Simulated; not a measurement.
The calculation used DFT, PBE, PAW with the program's default frozen-core files, scalar-relativistic.

Each compound is held at the geometry listed; prototypes and MP cells needn't be known phases (conventional cell, sites, settings):

MgF2: P4_2/mnm, a = 4.62 Å, b = 4.62 Å, c = 3.02 Å, α = 90.00°, β = 90.00°, γ = 90.00°; Mg 2a (0.000 0.000 0.000), F 4f (0.303 0.303 0.000); COD 9007534, reported; 5×5×7 k mesh, smearing 0.02 eV, no spin
MgSe: P6_3mc, a = 4.22 Å, b = 4.22 Å, c = 6.82 Å, α = 90.00°, β = 90.00°, γ = 120.00°; Mg 2b (0.667 0.333 0.498), Se 2b (0.667 0.333 0.877); MP-relaxed cell mp-1018040; 7×7×4 k mesh, smearing 0.01 eV, no spin
MgTe: P6_3mc, a = 4.54 Å, b = 4.54 Å, c = 7.39 Å, α = 90.00°, β = 90.00°, γ = 120.00°; Mg 2b (0.333 0.667 0.000), Te 2b (0.333 0.667 0.370); COD 1538744, reported; 10×10×6 k mesh, smearing 0.05 eV, no spin
MgS: P6_3mc, a = 4.05 Å, b = 4.05 Å, c = 6.49 Å, α = 90.00°, β = 90.00°, γ = 120.00°; Mg 2b (0.333 0.667 0.998), S 2b (0.333 0.667 0.378); wurtzite type, relaxed by us; 12×12×7 k mesh, smearing 0.05 eV, no spin
MgO: P6_3mc, a = 3.31 Å, b = 3.31 Å, c = 5.12 Å, α = 90.00°, β = 90.00°, γ = 120.00°; Mg 2b (0.333 0.667 0.992), O 2b (0.333 0.667 0.384); wurtzite type, relaxed by us; 15×15×8 k mesh, smearing 0.08 eV, no spin

Semilocal functionals give too small gaps and can close them; gaps under 0.4 eV may also close off the mesh.

No spin–orbit coupling, which matters for the heavy atoms here.

The table gives the Bader charge on Mg.

```
       compound   charge      gap
MgF2 (P4_2/mnm)        ?  7.24 eV
  MgSe (P6_3mc)  +1.60 e  2.67 eV
  MgTe (P6_3mc)        ?  2.54 eV
   MgS (P6_3mc)  +1.64 e  3.38 eV
   MgO (P6_3mc)  +1.70 e  3.41 eV
```

Task: Give the missing entry: row "MgTe (P6_3mc)", column "charge".

Result: +1.54 e.

Task: Give the missing entry: row "MgF2 (P4_2/mnm)", column "charge".

Result: +1.77 e.

Timing: 5 timed runs behind this (inputs of 4 to 6 atoms) needed 12 to 67 s of wall time each (median 53 s), on 1 to 2 threads of Arm Neoverse V1 or Intel Xeon 6975P-C (Granite Rapids), where recorded. Some hosts were shared, and the program was a development build.
